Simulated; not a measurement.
Runs of the program on LaAs. The structure is cubic, space group Fm-3m (No. 225). Conventional cell: a = 6.151 Å, b = 6.151 Å, c = 6.151 Å, α = 90.00°, β = 90.00°, γ = 90.00°. Around La (site symmetry m-3m) lie 6 As at 3.08 Å. As (site symmetry m-3m) is surrounded by 6 La at 3.08 Å.

```tsv
task	level	potentials or basis	spin	U	cell	cutoff (eV)	smearing	hubbard projectors	double counting	other keys	gap on the mesh (eV)	pressure (GPa)
single point	PBE	built-in PAW	off	-	as given	420	fermi-dirac 0.05 eV	-	-	-	none	1.5
single point	LDA	built-in PAW	SOC, no magnetisation	-	as given	420	cold 0.05 eV	-	-	scf.occupations.method = cold; scf.occupations.width = 0.05	none	(b)
single point	r2SCAN	built-in PAW	off	-	volume scaled by 1.08	500	cold 0.15 eV	-	-	-	(a)	-3.3
electron localisation function	PBE+D3(BJ)-ATM+U	SPMS NC	off	La f U = 4.0 eV	as given	816	fermi-dirac 0.05 eV	all-electron-ortho-atomic	fll (the default)	scf.occupations.method = fermi_dirac; scf.occupations.width = 0.05	none	-0.3
single point	LDA	JTH PAW	off	-	as given	1350	fermi-dirac 0.01 eV	-	-	-	none	-2.8
single point	PBE	built-in PAW	off	-	atoms moved at random, drawn with an rms of 0.05 Å	420	fermi-dirac 0.05 eV	-	-	-	none	1.5
```

Alike in all rows: k mesh 8 × 8 × 8.

Q: Fill in the values left out.

A: (a) 0.19; (b) -3.0.

Caveats: the PAW data sets come from PBE, with cores solved anew for the run's functional, which leaves a small shift of forces and pressure (some runs); the magnetic or orbital state may not be the lowest (some runs); spin-orbit coupling is left out, which moves the levels of the heavy elements (some runs); U without spin polarisation on a metal has little footing (some runs); pairwise dispersion overbinds metals, which lowers pressure and volume (some runs); the U is typed as a test and isn't derived for this compound (some runs).

A k mesh can miss the band edges, and rows without SOC leave out spin-orbit coupling on As, La.

A gap of «none» marks a metal or a gap under the smearing width.

Timing: 6 timed runs behind this (inputs of 2 atoms) took 1.3 to 20 s of wall time each (median 9.4 s), on one thread of Arm Neoverse V1 or Intel Xeon at 2.3 GHz. For example: r2SCAN single point, 7.9 s; PBE single point (2 runs), 1.3 to 20 s each; LDA single point, 11 s; LDA single point with spin-orbit coupling, 18 s. Launch command of the longest: `dft run input.yaml --threads 1 --pin off --max-ram 3584MiB --backend cpu --events-out ev --progress --plain --runs-dir out`. This isn't a like-for-like benchmark. The hosts were shared with other jobs. The program was a development build.
